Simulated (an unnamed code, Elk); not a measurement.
Files that Elk wrote for ZrO₂, in atomic units. The calculation used DFT, PBE, all-electron APW+lo, Dirac cores, scalar-relativistic bands in Elk 11.2.3 with local patches.

```xyz
6
Lattice="3.5961 0.0000 0.0000 0.0000 3.5961 0.0000 0.0000 0.0000 5.1770" Properties=species:S:1:pos:R:3 pbc="T T T"
Zr    0.0000    0.0000    0.0000
Zr    1.7980    1.7980    2.5885
O     0.0000    1.7980    1.0509
O     0.0000    1.7980    3.6394
O     1.7980    0.0000    1.5376
O     1.7980    0.0000    4.1261
```

The cell comes from COD entry 2300612, which wasn't checked; take it as a given geometry.

The runs use a Γ-centred 6×6×4 k mesh, Fermi–Dirac smearing of 0.0136 eV, R·Kmax = 7.5 on the mean sphere radius, lmax = 10, no spin polarisation; the unnamed code's LAPW agrees with Elk's plain run of this crystal within 0.15 eV in the gap (where the two part, Elk's levels and gaps are left out).

EVALCORE.OUT

```
Species :    1 (Zr), atom :    1
 n =  1, l =  0, k =  1 :   -654.2001392    
 n =  2, l =  0, k =  1 :   -90.13868160    
 n =  2, l =  1, k =  1 :   -82.46205375    
 n =  2, l =  1, k =  2 :   -79.30687377    
 n =  3, l =  0, k =  1 :   -14.29299343    
 n =  3, l =  1, k =  1 :   -11.43572639    
 n =  3, l =  1, k =  2 :   -10.93335093    
 n =  3, l =  2, k =  2 :   -5.897967652    
 n =  3, l =  2, k =  3 :   -5.806182856    
Species :    1 (Zr), atom :    2
 n =  1, l =  0, k =  1 :   -654.2001392    
 n =  2, l =  0, k =  1 :   -90.13868160    
 n =  2, l =  1, k =  1 :   -82.46205375    
 n =  2, l =  1, k =  2 :   -79.30687377    
 n =  3, l =  0, k =  1 :   -14.29299343    
 n =  3, l =  1, k =  1 :   -11.43572639    
 n =  3, l =  1, k =  2 :   -10.93335093    
 n =  3, l =  2, k =  2 :   -5.897967652    
 n =  3, l =  2, k =  3 :   -5.806182856    
Species :    2 (O), atom :    1
 n =  1, l =  0, k =  1 :   -18.19246004    
Species :    2 (O), atom :    2
 n =  1, l =  0, k =  1 :   -18.19246004    
Species :    2 (O), atom :    3
 n =  1, l =  0, k =  1 :   -18.19246004    
Species :    2 (O), atom :    4
 n =  1, l =  0, k =  1 :   -18.19246004
```

EFG.OUT

```
(electric field gradient tensor is in Cartesian coordinates)
Species :    1 (Zr), atom :    1
 EFG tensor :
  0.2419855606      0.4738878638E-16  0.6941366569E-16
  0.4738878638E-16  0.2419855606      0.1910068598E-15
  0.6941366569E-16  0.1910068598E-15 -0.4839711211    
 trace :   0.6328271240E-14
 eigenvalues :
 -0.4839711211      0.2419855606      0.2419855606    
Species :    1 (Zr), atom :    2
 EFG tensor :
  0.2419855606      0.1096327493E-15  0.1227803753E-15
  0.1096327493E-15  0.2419855606      0.2184163059E-15
  0.1227803753E-15  0.2184163059E-15 -0.4839711211    
 trace :   0.7216449660E-15
 eigenvalues :
 -0.4839711211      0.2419855606      0.2419855606    
Species :    2 (O), atom :    1
 EFG tensor :
 -0.9028140236E-01  0.2074988492E-15  0.8406180055E-16
  0.2074988492E-15  0.4897048424E-01  0.5159839431E-16
  0.8406180055E-16  0.5159839431E-16  0.4131091813E-01
 trace :  -0.6938893904E-17
 eigenvalues :
 -0.9028140236E-01  0.4131091813E-01  0.4897048424E-01
Species :    2 (O), atom :    2
 EFG tensor :
  0.4897048424E-01  0.3032083506E-16 -0.8014388210E-16
  0.3032083506E-16 -0.9028140236E-01 -0.3807520349E-16
 -0.8014388210E-16 -0.3807520349E-16  0.4131091813E-01
 trace :  -0.5342948306E-15
 eigenvalues :
 -0.9028140236E-01  0.4131091813E-01  0.4897048424E-01
Species :    2 (O), atom :    3
 EFG tensor :
 -0.9028140236E-01  0.1832425783E-15  0.1298797226E-15
  0.1832425783E-15  0.4897048424E-01  0.8284757491E-17
  0.1298797226E-15  0.8284757491E-17  0.4131091813E-01
 trace :  -0.1179611964E-15
 eigenvalues :
 -0.9028140236E-01  0.4131091813E-01  0.4897048424E-01
Species :    2 (O), atom :    4
 EFG tensor :
  0.4897048424E-01  0.8995347654E-16 -0.1853288111E-15
  0.8995347654E-16 -0.9028140236E-01  0.3767857803E-16
 -0.1853288111E-15  0.3767857803E-16  0.4131091813E-01
 trace :   0.7008282843E-15
 eigenvalues :
 -0.9028140236E-01  0.4131091813E-01  0.4897048424E-01
```

Question: Convert the first atom's largest eigenvalue in EFG.OUT to Vzz in SI units.

Answer: Elk prints second derivatives of an electron's potential energy, so Vzz = −(-0.4840) × 9.7174×10²¹ V/m² = 4.70×10²¹ V/m².

Question: The reference level, the valence-band top, lies at 0.31478 Ha. How far below it, in eV, is the 3d5/2 level of the first atom?

Answer: 166.56 eV.

Wall time with 6 atoms in the input: unnamed code, 33 s on 2 threads of Intel Xeon 6975P-C (Granite Rapids). Time covers all that its run computed. The hosts were shared with other jobs. The unnamed code was a development build.
